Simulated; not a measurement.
Debugging a calculation of NbP2

Intended: NbP2, PBE, plane waves and PAW. The input:

```yaml
crystal:
  lattice:
    - [4.4440017392, -1.6518649596, 0.0]
    - [4.4440017392, 1.6518649596, 0.0]
    - [-3.6822424675, 0.0, 6.6228937678]
  atoms:
    - { symbol: Nb, position: [0.8522709518, 0.802098193, 0.7952411805] }
    - { symbol: Nb, position: [0.1175853697, 0.2197153698, 0.2029472435] }
    - { symbol: P, position: [0.6473938308, 0.6140762785, 0.8923719871] }
    - { symbol: P, position: [0.369164547, 0.4156514408, 0.1049494636] }
    - { symbol: P, position: [0.1563493128, 0.0962365896, 0.4994781923] }
    - { symbol: P, position: [0.8823316386, 0.8613751509, 0.4529990427] }
basis:
  ecutwfc: 420
kpoints:
  mp_grid: { grid: [6, 6, 4] }
hamiltonian:
  xc: pbe
scf:
  occupations: { method: gaussian, width: 0.1 }
output:
  forces: true
  stress: true
  eigenvalues: true
relax:
  adjacent_minimum: "off"
  f_tol: 0.005
  max_steps: 1
  cell: { stress_tol: 0.05 }
```

Command:

```bash
dft run input.yaml --threads 1 --pin off --max-ram 2560MiB --backend cpu --events-out ev --progress --plain --runs-dir out
```

Output, shortened (HF is the Harris–Foulkes energy, dr2 the density residual in eV):

```text
Pseudopotential: Nb, paw, valence charge 13, recommended cutoff 420 eV (normal)
Pseudopotential: P, paw, valence charge 5, recommended cutoff 420 eV (normal)
Crystal: 6 atoms, lattice volume = 97.236 Å³
Basis set: ecut = 420 eV, 1899 PW (Γ), exchange–correlation on 64×64×108 points (8 copies of the dense FFT grid, shifted against one another)
Bands: 29, of which v1, the nominal top of the filled ones, is band 23 counted from 1 (22 counted from 0)
Symmetry: 1 space group operations
Space group: P1 (ITA 1), of the structure as read, at distance tolerance 4.6e-5 Å
k-points: 76 of 144 (time reversal used)
Initial density: superposition of atomic densities, corrected by the library's trained network
SCF iter   1: HF=-12129.542171 eV  Δρ=7.67e-3  dr2=6.18e-2
SCF iter   2: HF=-12129.536731 eV  Δρ=4.23e-3  dr2=1.93e-2
SCF iter   3: HF=-12129.534802 eV  Δρ=5.30e-4  dr2=4.08e-4
SCF iter   4: HF=-12129.534763 eV  Δρ=1.36e-4  dr2=1.71e-5
   ...
SCF iter   7: HF=-12129.534765 eV  Δρ=1.25e-6  dr2=2.14e-9
SCF iter   8: HF=-12129.534765 eV  Δρ=3.08e-7  dr2=1.60e-10
SCF iter   9: F=-12129.534765 eV  HF=-12129.534765 eV  Δρ=7.18e-8  dr2=9.50e-12
SCF 1 converged in 9 iterations: F = -12129.534765 eV  dr2 = 9.50e-12
relax step   1: F+E_penalty+E_count = -12129.53476507 eV  Δ(F+E_penalty+E_count) = +0.000e0 eV  max|allowed force component| = 6.169e0 eV/Å  Δτ_max = 0.0000 Å  P = +5.039 GPa  Ω = 97.236 Å³  (9 SCF iters, accepted)
Step failed. What follows is not a result of the run: it is the report of the last solve that finished, which converged after 9 SCF iterations.
Free energy (F): -12129.534765 eV
E sigma→0 (E₀):  -12129.530540 eV
Entropy (-TS):   -0.008451 eV (-1.408 meV/atom)
Fermi energy:    12.908257 eV
--- Forces (eV/Å), atoms counted from 1 ---
  atom   1  Nb     5.85536195     0.82287601    -1.65963141
  atom   2  Nb    -1.66236042    -2.31374653    -2.04743761
  atom   3  P     -6.16861077     0.47124111     1.45924839
  atom   4  P      2.39051809    -0.38197403    -0.91856166
  atom   5  P      0.73256263     0.23004494     2.03465133
  atom   6  P     -1.14747111     1.17155844     1.13173141
--- Stress (GPa, compression-positive) ---
       18.825388       1.834612      -3.362199
        1.834612      -2.687562       0.947564
       -3.362199       0.947564      -1.021148
  P = ⅓ Tr σ = 5.0389 GPa (50.389 kbar)
```

Task: Which fault does the input hold?
A. A charge on a gapped cell under fixed occupations
B. Plain mixing at a large step in a long cell
C. An atom left out of the cell, with fixed occupations
D. A relaxation cut at too few steps
E. A cutoff meant in rydberg typed as eV

Result: D. Forces or stress still stood over their tolerances at the last step allowed. The cure is more steps.

Mended input, as a difference:

```diff
 relax:
-  max_steps: 1
+  max_steps: 100
```

Result of the mended run: no gap, a pressure of -0.01 GPa.

Time of the mended run: 54 s on 1 thread of AMD EPYC 9R45 (Zen 5), on a shared host, peak memory 0.53 GiB.